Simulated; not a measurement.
The system is In2Au.

```
CELL_PARAMETERS angstrom
0.00000 3.25100 3.25100
3.25100 0.00000 3.25100
3.25100 3.25100 0.00000
ATOMIC_POSITIONS crystal
Au 0.00000 0.00000 0.00000
In 0.75000 0.75000 0.75000
In 0.25000 0.25000 0.25000
```

Base run:

```yaml
Program: an electronic-structure code
Functional: LDA
Potentials_or_basis: built-in PAW
Cutoff: "420 eV (not typed: the program's choice for these potentials)"
k_mesh: 7 × 7 × 7
Occupations: fermi-dirac, width 0.05 eV
Spin: no spin polarisation
```

Its results: band gap on the k mesh none (metal or under the smearing width); pressure -0.8 GPa.

The run is repeated on the same cell with these changes: functional from LDA to PBE. What comes out?

Band gap on the k mesh none (metal or under the smearing width); pressure 6.0 GPa.

PBE binds less tightly than LDA, so the same cell stands under more pressure.

Caveats: spin-orbit coupling is left out, which moves the levels of the heavy elements; the PAW data sets come from PBE, with cores solved anew for the run's functional, which leaves a small shift of forces and pressure (some runs).

Wall-clock times with 3 atoms in the input: LDA band structure, 4.5 s; PBE band structure, 4.5 s. They ran on 2 threads of Arm Neoverse V1. This isn't a like-for-like benchmark. The hosts were shared, so the times are rough. The program was a development build.
